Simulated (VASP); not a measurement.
Here is a VASP 6.6.1 calculation.

The input INCAR:

```
SYSTEM = AlH3
ALGO = Fast
EDIFF = 1E-8
ENCUT = 520
GGA = PE
ISIF = 2
ISMEAR = -1
LASPH = .True.
LCHARG = .False.
LEFG = .True.
LREAL = Auto
LWAVE = .False.
NBANDS = 36
NELM = 100
PREC = Accurate
SIGMA = 0.02
```

File KPOINTS:

```
k-points
0
Gamma
  5 4 5
  0 0 0
```

The input POSCAR:

```
AlH3
1.0
    5.3806200000      0.0000000000      0.0000000000
    0.0000000000      7.3555300000      0.0000000000
    0.0000000000      0.0000000000      5.7750900000
Al H
6 18
Direct
    0.0000000000      0.0000000000      0.5000000000
    0.5000000000      0.5000000000      0.0000000000
    0.7874200000      0.0848600000      0.0000000000
    0.2125800000      0.9151400000      0.0000000000
    0.2874200000      0.4151400000      0.5000000000
    0.7125800000      0.5848600000      0.5000000000
    0.0000000000      0.5000000000      0.5000000000
    0.5000000000      0.0000000000      0.0000000000
    0.7622000000      0.0777000000      0.3088000000
    0.2378000000      0.9223000000      0.3088000000
    0.2622000000      0.4223000000      0.1912000000
    0.7378000000      0.5777000000      0.1912000000
    0.2378000000      0.9223000000      0.6912000000
    0.7622000000      0.0777000000      0.6912000000
    0.7378000000      0.5777000000      0.8088000000
    0.2622000000      0.4223000000      0.8088000000
    0.0936000000      0.1302000000      0.0000000000
    0.9064000000      0.8698000000      0.0000000000
    0.5936000000      0.3698000000      0.5000000000
    0.4064000000      0.6302000000      0.5000000000
    0.6250000000      0.2775000000      0.0000000000
    0.3750000000      0.7225000000      0.0000000000
    0.1250000000      0.2225000000      0.5000000000
    0.8750000000      0.7775000000      0.5000000000
```

Potentials or basis: VASP PAW PBE potentials, release 64 (Al, H).

The run is started by

```console
$ cat potpaw_PBE.64/Al/POTCAR potpaw_PBE.64/H/POTCAR > POTCAR
$ mpirun -np 1 vasp_std > vasp.out
```

**Question.** Predict the largest force.

**Answer.** 0.755 eV/Å.

**Question.** Estimate the pressure.

**Answer.** 0.0 GPa.

**Question.** Estimate the band gap on the k mesh.

**Answer.** 3.16 eV, indirect (least direct gap 3.48 eV).

Stress tensor (GPa, compression positive):
```
-1.32  0.00  0.00
 0.00  3.98  0.00
 0.00  0.00 -2.67
```

Caveat: an odd mesh through Γ misses points on the zone boundary, where band edges often lie. A hybrid or GW would open this gap; PBE tends to underestimate it.

Timing: the VASP run behind this (24 atoms in its input) took 2.9 min of wall time on one MPI rank of Intel Xeon 6975P-C (Granite Rapids). The host was shared with other jobs, which can slow a run.
